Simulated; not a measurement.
# Ru: the effect of functional

Crystal: Ru.

```
Ru
1.0
     2.66923    0.00000    0.00000
    -1.33462    2.31162    0.00000
     0.00000    0.00000    4.22403
Ru
2
Direct
  0.66667 0.33333 0.75000
  0.33333 0.66667 0.25000
```

The cell isn't the ideal one: volume scaled by 0.96.

Alike in all runs:

| Item | Value |
| --- | --- |
| Program | unnamed code |
| Task | single point |
| Potentials or basis | all-electron LAPW, scalar-relativistic |
| Cutoff | 289 eV (chosen from the basis error) |
| Basis error allowed | 0.001 eV/atom |
| k mesh | 11 × 11 × 6 |
| Occupations | fermi-dirac, width 0.05 eV |
| Spin | no spin polarisation |

| functional | pressure (GPa) |
| --- | --- |
| LDA | 1.8 |
| PBEsol | 8.1 |
| r2SCAN | ? |

Q: What does the run with functional r2SCAN give?

A: Pressure 12.9 GPa.

Run times: 3 timed runs behind this (inputs of 2 atoms) took 12 to 19 s of wall time each, on one thread of AMD EPYC 7R13 (Zen 3) or Intel Xeon Platinum 8559C (Emerald Rapids). The hosts were shared, and the program was a development build.
